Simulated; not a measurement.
This session for a scan of the Hubbard U of KNbO3, space group P4mm with the program's Python interface holds a mistake.

The script reads `knbo3.cif`:
```cif
data_KNbO3
_cell_length_a 3.996000
_cell_length_b 3.996000
_cell_length_c 4.063000
_cell_angle_alpha 90.00000
_cell_angle_beta 90.00000
_cell_angle_gamma 90.00000
_symmetry_space_group_name_H-M 'P 1'
_symmetry_Int_Tables_number 1
loop_
_symmetry_equiv_pos_as_xyz
'x, y, z'
loop_
_atom_site_label
_atom_site_type_symbol
_atom_site_fract_x
_atom_site_fract_y
_atom_site_fract_z
K1 K    0.000000    0.000000    0.018000
Nb2 Nb    0.500000    0.500000    0.500000
O3 O    0.500000    0.500000    0.044000
O4 O    0.500000    0.000000    0.540000
O5 O    0.000000    0.500000    0.540000
```

Run as a notebook:

```python
import dft
from ase.io import read
import numpy as np
```

```python
def count_gap(report):
    # lowest empty less highest filled band, counting bands; zero where they overlap
    return max(report.get("gap_by_band_count_ev") or 0.0, 0.0)

atoms = read("knbo3.cif")
xtal = dft.Crystal.from_ase(atoms)
```

```python
[site.symbol for site in xtal.resolved().sites]
```

    ['K', 'Nb', 'O', 'O', 'O']

```python
base = (
    xtal.calculation()
    .functional("PBE")
    .basis(450)  # plane waves up to this kinetic energy
    .kpoints(6, 6, 6)  # sampling of the Brillouin zone
    .occupations("fixed")  # no smearing
    .scf(tolerance=1e-10)
    .band_table()
)
rows = []
for u in [0.0, 1.5, 3.0, 4.5, 6.0]:
    rep = base.hubbard("Nb", "d", u_eff=u).report
    shell = rep["hubbard"]["n_scf"]
    rows.append((u, count_gap(rep), sum(shell) / len(shell), rep["n_iterations"]))
print("      U_eff eV  gap by band count eV  Nb d occupation (projector)      iterations")
for row in rows:
    print(f"{str(row[0]):>14s}  {row[1]:20.3f}  {row[2]:27.4f}  {row[3]:14d}")
```

    Traceback (most recent call last):
      File "<cell 4>", line 12, in <module>
        rep = base.hubbard("Nb", "d", u_eff=u).report
              ^^^^^^^^^^^^^^^^^^^^^^^^^^^^^^^^^^^^^^^
    AttributeError: 'Calculation' object has no attribute 'report'

Find the fault and give the corrected session.

The fault: the calculation is never run. The correction:

```diff
--- before
+++ after
@@
 for u in [0.0, 1.5, 3.0, 4.5, 6.0]:
-    rep = base.hubbard("Nb", "d", u_eff=u).report
+    rep = base.hubbard("Nb", "d", u_eff=u).run().report
     shell = rep["hubbard"]["n_scf"]
```

Notebook, run cell by cell (the value of a cell's last expression is shown):

(earlier cells as before)

In [4]:
```python
base = (
    xtal.calculation()
    .functional("PBE")
    .basis(450)  # plane waves up to this kinetic energy
    .kpoints(6, 6, 6)  # sampling of the Brillouin zone
    .occupations("fixed")  # no smearing
    .scf(tolerance=1e-10)
    .band_table()
)
rows = []
for u in [0.0, 1.5, 3.0, 4.5, 6.0]:
    rep = base.hubbard("Nb", "d", u_eff=u).run().report
    shell = rep["hubbard"]["n_scf"]
    rows.append((u, count_gap(rep), sum(shell) / len(shell), rep["n_iterations"]))
print("      U_eff eV  gap by band count eV  Nb d occupation (projector)      iterations")
for row in rows:
    print(f"{str(row[0]):>14s}  {row[1]:20.3f}  {row[2]:27.4f}  {row[3]:14d}")
```
```text
      U_eff eV  gap by band count eV  Nb d occupation (projector)      iterations
           0.0                 1.591                       3.1833              12
           1.5                 1.734                       3.1265              12
           3.0                 1.895                       3.0659              11
           4.5                 2.077                       3.0012              12
           6.0                 2.284                       2.9321              12
```

Caveats:
- No spin polarisation was allowed.
- Semilocal gaps usually lie well under measured ones.
- With fixed filling the reported Fermi level is the top filled level among the k-points of the SCF.
- The starting cell is as deposited in a crystallographic database; the results hold for this polymorph, which needn't be the stable one.
- Levels are Kohn-Sham eigenvalues on this mesh, without spin-orbit coupling.
- Shell occupations and the effect of U depend on the projectors; a run with no .spin step is spin-unpolarised, and each U may end in a state that isn't the lowest.
- Hardware and time: 50 s on 1 thread of Arm Neoverse V1, with other jobs on the host, peak memory 0.51 GiB.
